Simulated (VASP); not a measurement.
# ScAl (Pm-3m) in VASP: further runs

One crystal, ScAl, is run at these levels: PBEsol; tasks: single point.

Program: VASP 6.6.1. These are calculated values, not measurements. Logs are shortened: lines on timing, memory, paths and dates and some standing lists are left out, and cuts for length are marked.

## 1. The structure

Symmetry: Pm-3m, No. 221, cubic system. Conventional cell: a = 3.370 Å, b = 3.370 Å, c = 3.370 Å, α = 90.00°, β = 90.00°, γ = 90.00°. Around Sc (site symmetry m-3m) lie 8 Al at 2.92 Å. Around Al (site symmetry m-3m) lie 8 Sc at 2.92 Å.

The cell comes from a database or a generator and needn't be the stable form of this composition.

## 2. Single point, PBEsol

File INCAR:

```
SYSTEM = ScAl
PREC     = Normal         ! precision mode
ENCUT    = 450            ! plane-wave cutoff, eV
EDIFF    = 1E-4           ! SCF threshold, eV
ISMEAR   = 1              ! smearing method
SIGMA    = 0.2            ! smearing width, eV
LREAL    = Auto         
LASPH    = .True.         ! aspherical terms in the spheres
NELM     = 100            ! most SCF steps
ALGO     = Normal         ! electronic algorithm
ISIF     = 2              ! what is computed and relaxed
LWAVE    = .False.        ! write WAVECAR
LCHARG   = .False.        ! write CHGCAR
GGA      = PS             ! functional
ADDGRID  = .False.
```

File KPOINTS:

```
Automatic mesh
0
Gamma
  7 7 7
  0 0 0
```

File POSCAR:

```
ScAl
1.0
    3.3703489700      0.0000000000      0.0000000000
    0.0000000000      3.3703489700      0.0000000000
    0.0000000000      0.0000000000      3.3703489700
Sc Al
1 1
Direct
    0.5000000000      0.5000000000      0.5000000000
    0.0000000000      0.0000000000      0.0000000000
```

Potentials or basis: VASP PAW PBE potentials, release 64 (Sc_sv, Al).

Run with:

```console
> cat potpaw_PBE.64/Sc_sv/POTCAR potpaw_PBE.64/Al/POTCAR > POTCAR
> mpirun -np 1 vasp_std > vasp.out
```

OUTCAR:

```text
SYSTEM = ScAl
   PREC = Normal
   ENCUT = 450
   EDIFF = 1E-4
   ISMEAR = 1
   LREAL = Auto
   LASPH = .True.
   NELM = 100
   ISIF = 2
   GGA = PS

 Found     20 irreducible k-points:

 Following reciprocal coordinates:
            Coordinates               Weight
  0.000000  0.000000  0.000000      1.000000
  0.142857  0.000000  0.000000      6.000000
  0.285714  0.000000  0.000000      6.000000
  0.428571  0.000000  0.000000      6.000000
  0.142857  0.142857  0.000000     12.000000
  0.285714  0.142857  0.000000     24.000000
   k-points           NKPTS =     20   k-points in BZ     NKDIM =     20   number of bands    NBANDS=     11
   number of dos      NEDOS =    301   number of ions     NIONS =      2
   total plane-waves  NPLWV =   5832
   dimension x,y,z NGX =    18 NGY =   18 NGZ =   18
   dimension x,y,z NGXF=    36 NGYF=   36 NGZF=   36
   ions per type =               1   1
   NGX,Y,Z   is equivalent  to a cutoff of   8.88,  8.88,  8.88 a.u.
   NGXF,Y,Z  is equivalent  to a cutoff of  17.76, 17.76, 17.76 a.u.
 SYSTEM =  ScAl
   PREC   = normal    normal or accurate (medium, high low for compatibility)
   ISTART =      0    job   : 0-new  1-cont  2-samecut
   ICHARG =      2    charge: 1-file 2-atom 10-const
   ISPIN  =      1    spin polarized calculation?
   LNONCOLLINEAR =      F non collinear calculations
   LSORBIT =      F    spin-orbit coupling
   LASPH  =      T    aspherical Exc in radial PAW
   ENCUT  =  450.0 eV  33.07 Ry    5.75 a.u.   5.83  5.83  5.83*2*pi/ulx,y,z
   NELM   =    100;   NELMIN=  2; NELMDL= -5     # of ELM steps
   EDIFF  = 0.1E-03   stopping-criterion for ELM
   LREAL  =      T    real-space projection
   EDIFFG = 0.1E-02   stopping-criterion for IOM
   NSW    =      0    number of steps for IOM
   IBRION =     -1    ionic relax: 0-MD 1-quasi-New 2-CG
   NFREE  =      0    steps in history (QN), initial steepest desc. (CG)
   ISIF   =      2    stress and relaxation
   ISYM   =      2    0-nonsym 1-usesym 2-fastsym
   POTIM  = 0.5000    time-step for ionic-motion
   TEBEG  =    0.0;   TEEND  =   0.0 temperature during run
   PSTRESS=    0.0 pullay stress
   NELECT =      14.0000    total number of electrons
   NUPDOWN=      -1.0000    fix difference up-down
   EMIN   =  10.00;   EMAX   =-10.00  energy-range for DOS
   EFERMI =   0.00;   METHOD = LEGACY
   ISMEAR =     1;   SIGMA  =   0.20  broadening in eV -4-tet -1-fermi 0-gaus
   EFERMI_NEDOS =   21; number of points for ismear=-14 and -15
   IALGO  =     38    algorithm
   IMIX   =      4    mixing-type and parameters
     AMIX     =   0.40;   BMIX     =  1.00
     AMIX_MAG =   1.60;   BMIX_MAG =  1.00
  volume/ion in A,a.u.               =      19.14       129.18
  Fermi-wavevector in a.u.,A,eV,Ry     =   1.170692  2.212287 18.647052  1.370520
  Thomas-Fermi vector in A             =   2.307147
   LORBIT       =      0    0 simple, 1 ext, 2 COOP (PROOUT), +10 PAW based schemes
   GGA     = PS    functional components
   LHFCALC =     F    Hartree Fock is set to
   AEXX    =    0.0000 exact exchange contribution
   IVDW    =     0    specifies the selected vdW correction
   LEPSILON=     F    determine dielectric tensor
   LRPA    =     F    only Hartree local field effects (RPA)
 non-spin polarized calculation
 Methfessel and Paxton  Order N= 1 SIGMA  =   0.20
  energy-cutoff  :      450.00
  volume of cell :       38.28
 maximum number of plane-waves:       858
   NGX = 11   NGY = 11   NGZ = 11

 number of electron      13.9999987 magnetization

 Free energy of the ion-electron system (eV)
  ---------------------------------------------------
  ext. energy  EPLUGINS =         0.00000000
  ---------------------------------------------------
  free energy    TOTEN  =       -11.61009724 eV

  energy without entropy =      -11.60798341  energy(sigma->0) =      -11.60939263

 E-fermi :   5.9271     XC(G=0): -10.4077

 val. band max:        5.9125387857   @ k =   0.4286   0.4286   0.1429
 cond. band min:       6.0116502696   @ k =   0.4286   0.1429   0.0000
 fundamental gap:      0.0991114839
 Fermi energy:         5.9270579459

 k-point     1 :       0.0000    0.0000    0.0000
  band No.  band energies     occupation
      1     -43.2460      2.00000
      2     -21.9224      2.00000
      3     -21.9224      2.00000
      4     -21.9224      2.00000
      5      -2.4915      2.00000
      6       5.3010      2.00009
      7       5.3010      2.00009
      8       8.6867     -0.00000
      9       8.6867     -0.00000
     10       8.6867     -0.00000
     11       9.7033     -0.00000

 k-point     2 :       0.1429    0.0000    0.0000
  band No.  band energies     occupation
      1     -43.2433      2.00000
      2     -21.9572      2.00000
      3     -21.9193      2.00000
      4     -21.9193      2.00000
      5      -2.2008      2.00000
      6       4.9625      2.00000
      7       5.4462      2.00351
      8       7.9914     -0.00000
      9       7.9914     -0.00000
     10       8.7286     -0.00000
     11       9.1043     -0.00000

 k-point     3 :       0.2857    0.0000    0.0000
  band No.  band energies     occupation
      1     -43.2370      2.00000
      2     -22.0345      2.00000
      3     -21.9123      2.00000
      4     -21.9123      2.00000
      5      -1.3646      2.00000
      6       3.6468      2.00000
      7       5.8172      1.79210
      8       7.2262     -0.00000
      9       7.2262     -0.00000
     10       8.8253     -0.00000
     11       9.0650     -0.00000

 k-point     4 :       0.4286    0.0000    0.0000
  band No.  band energies     occupation
      1     -43.2319      2.00000
      2     -22.0957      2.00000
      3     -21.9068      2.00000
      4     -21.9068      2.00000
      5      -0.1256      2.00000
      6       1.9113      2.00000
      7       6.1794     -0.07051
      8       6.8057     -0.00000
      9       6.8057     -0.00000
     10       8.9056     -0.00000
     11       9.6650     -0.00000

 k-point     5 :       0.1429    0.1429    0.0000
  band No.  band energies     occupation
      1     -43.2405      2.00000
      2     -21.9556      2.00000
      3     -21.9518      2.00000
      4     -21.9162      2.00000
      5      -1.9189      2.00000
      6       5.0203      2.00000
      7       5.2484      2.00002
      8       7.3357     -0.00000
      9       7.8487     -0.00000
     10       8.4464     -0.00000
     11       9.5985     -0.00000

 k-point     6 :       0.2857    0.1429    0.0000
  band No.  band energies     occupation
      1     -43.2342      2.00000
      2     -22.0302      2.00000
      3     -21.9458      2.00000
      4     -21.9093      2.00000
      5      -1.1110      2.00000
      6       3.8308      2.00000
      7       5.5326      2.01748
      8       6.8747     -0.00000
      9       7.3057     -0.00000
     10       8.4480     -0.00000
     11       9.3362     -0.00000

 [... further k-points ...]

------------------------ aborting loop because EDIFF is reached ----------------------------------------

  FORCE on cell =-STRESS in cart. coord.  units (eV):
  Direction    XX          YY          ZZ          XY          YZ          ZX
  --------------------------------------------------------------------------------------
  -------------------------------------------------------------------------------------
  Total       -0.4052621     -0.4052621     -0.4052621      0.0000000     -0.0000000     -0.0000000
  in kB      -16.9598479    -16.9598479    -16.9598479      0.0000000     -0.0000000     -0.0000000
  external PRESSURE =     -16.9598479 kB  Pullay stress =       0.0000000 kB

 VOLUME and BASIS-vectors are now :
 -----------------------------------------------------------------------------
  energy-cutoff  :      450.00
  volume of cell :       38.28
      direct lattice vectors                 reciprocal lattice vectors
     3.370348970  0.000000000  0.000000000     0.296705181  0.000000000  0.000000000
     0.000000000  3.370348970  0.000000000     0.000000000  0.296705181  0.000000000
     0.000000000  0.000000000  3.370348970     0.000000000  0.000000000  0.296705181

 POSITION                                       TOTAL-FORCE (eV/Angst)
 -----------------------------------------------------------------------------------
      1.68517      1.68517      1.68517         0.000000      0.000000      0.000000
      0.00000      0.00000      0.00000         0.000000      0.000000      0.000000
 -----------------------------------------------------------------------------------
    total drift:                                0.000000     -0.000000      0.000000

  FREE ENERGIE OF THE ION-ELECTRON SYSTEM (eV)
  ---------------------------------------------------
  free  energy   TOTEN  =       -11.6100972363 eV

  energy  without entropy=      -11.6079834065  energy(sigma->0) =      -11.60939263
```

OSZICAR:

```text
N       E                     dE             d eps       ncg     rms          rms(c)
DAV:   1     0.128379846084E+03    0.12838E+03   -0.64507E+03   480   0.107E+03
DAV:   2    -0.965925381841E+01   -0.13804E+03   -0.13607E+03   472   0.399E+02
DAV:   3    -0.127543683713E+02   -0.30951E+01   -0.29803E+01   708   0.700E+01
DAV:   4    -0.128089727416E+02   -0.54604E-01   -0.54257E-01   679   0.670E+00
DAV:   5    -0.128103406833E+02   -0.13679E-02   -0.13674E-02   607   0.814E-01    0.754E+00
DAV:   6    -0.116704154319E+02    0.11399E+01   -0.37461E+00   701   0.255E+01    0.220E+00
DAV:   7    -0.116251249190E+02    0.45291E-01   -0.11563E-01   768   0.373E+00    0.929E-01
DAV:   8    -0.116105168962E+02    0.14608E-01   -0.12325E-02   535   0.115E+00    0.200E-01
DAV:   9    -0.116101064515E+02    0.41044E-03   -0.92914E-04   727   0.372E-01    0.110E-01
DAV:  10    -0.116100972363E+02    0.92152E-05   -0.19696E-05   298   0.538E-02
   1 F= -.11610097E+02 E0= -.11609393E+02  d E =-.211383E-02
```

Wall time 3.4 s (1 thread of Intel Xeon Platinum 8488C (Sapphire Rapids), shared host); peak memory 0.12 GiB.

The run converged, but some of its settings lie outside the range that counts as converged, so its numbers aren't taken as properties of the crystal.

What came out:

```yaml
Free_energy: -11.6101 eV
Pressure: -1.7 GPa
Band_gap_on_the_k_mesh: none (metal or under the smearing width)
```

Caveat: the PAW data sets were made with another functional, which shifts forces and pressure a little.

## 3. Single point, PBEsol

File INCAR:

```
SYSTEM = ScAl
PREC     = Accurate       ! precision mode
ENCUT    = 250            ! plane-wave cutoff, eV
EDIFF    = 1E-6           ! SCF threshold, eV
ISMEAR   = 1              ! smearing method
SIGMA    = 0.2            ! smearing width, eV
LREAL    = .False.        ! projectors in reciprocal space
LASPH    = .True.         ! aspherical terms in the spheres
NELM     = 100            ! most SCF steps
ALGO     = Normal         ! electronic algorithm
ISIF     = 2              ! what is computed and relaxed
LWAVE    = .False.        ! write WAVECAR
LCHARG   = .False.        ! write CHGCAR
GGA      = PS             ! functional
ADDGRID  = .False.
```

File KPOINTS:

```
Automatic mesh
0
Gamma
  10 10 10
  0 0 0
```

POSCAR is that of step 2.

Potentials or basis: VASP PAW PBE potentials, release 64 (Sc_sv, Al).

Run with:

```console
> cat potpaw_PBE.64/Sc_sv/POTCAR potpaw_PBE.64/Al/POTCAR > POTCAR
> mpirun -np 1 vasp_std > vasp.out
```

Run time: 4.9 s. Hardware: 1 thread of Intel Xeon Platinum 8488C (Sapphire Rapids), shared host; peak memory 0.12 GiB.

The run converged, but some of its settings lie outside the range that counts as converged, so its numbers aren't taken as properties of the crystal.

What came out:

| Property | Result |
| --- | --- |
| Free energy | -11.6118 eV |
| Band gap on the k mesh | none (metal or under the smearing width) |

Caveat: the cutoff is under 1.25 times the usual one of these potentials, so pressure, stress and relaxed cells hold a basis-set (Pulay) error; the PAW data sets were made with another functional, which shifts forces and pressure a little.

## 4. Single point, PBEsol

Edit INCAR of step 3 so:

```diff
@@ -2,3 +2,3 @@
 PREC     = Accurate       ! precision mode
-ENCUT    = 250            ! plane-wave cutoff, eV
+ENCUT    = 400            ! plane-wave cutoff, eV
 EDIFF    = 1E-6           ! SCF threshold, eV
```

File KPOINTS:

```
Automatic mesh
0
Gamma
  8 8 8
  0 0 0
```

POSCAR is that of step 3.

Run with:

```console
> cat potpaw_PBE.64/Sc_sv/POTCAR potpaw_PBE.64/Al/POTCAR > POTCAR
> mpirun -np 1 vasp_std > vasp.out
```

Wall time 4.9 s (1 thread of Intel Xeon Platinum 8488C (Sapphire Rapids), shared host); peak memory 0.13 GiB.

These settings aren't checked as converged: the numbers below hold their error.

Results:

```yaml
Free_energy: -11.6160 eV
Pressure: -1.6 GPa
Band_gap_on_the_k_mesh: none (metal or under the smearing width)
```

Caveat: the PAW data sets were made with another functional, which shifts forces and pressure a little.

## 5. Single point, PBEsol

Edit INCAR of step 4 so:

```diff
@@ -2,3 +2,3 @@
 PREC     = Accurate       ! precision mode
-ENCUT    = 400            ! plane-wave cutoff, eV
+ENCUT    = 550            ! plane-wave cutoff, eV
 EDIFF    = 1E-6           ! SCF threshold, eV
```

File KPOINTS:

```
Automatic mesh
0
Gamma
  7 7 7
  0 0 0
```

POSCAR is that of step 4.

Run with:

```console
> cat potpaw_PBE.64/Sc_sv/POTCAR potpaw_PBE.64/Al/POTCAR > POTCAR
> mpirun -np 1 vasp_std > vasp.out
```

Wall time 5.8 s (1 thread of Intel Xeon Platinum 8488C (Sapphire Rapids), shared host); peak memory 0.15 GiB.

These settings aren't checked as converged: the numbers below hold their error.

Results:

| Quantity | Value |
| --- | --- |
| Free energy | -11.6109 eV |
| Pressure | -1.7 GPa |
| Band gap on the k mesh | none (metal or under the smearing width) |

Caveat: the PAW data sets were made with another functional, which shifts forces and pressure a little.

## 6. For comparison

An earlier run on the cell as given: functional PBE; potentials or basis VASP PAW PBE potentials, release 64 (Sc_sv, Al); cutoff 520 eV; k mesh 8 × 8 × 8; occupations fermi-dirac, width 0.05 eV; no spin polarisation.

- Pressure: 0.7 GPa
- Band gap on the k mesh: none (metal or under the smearing width)
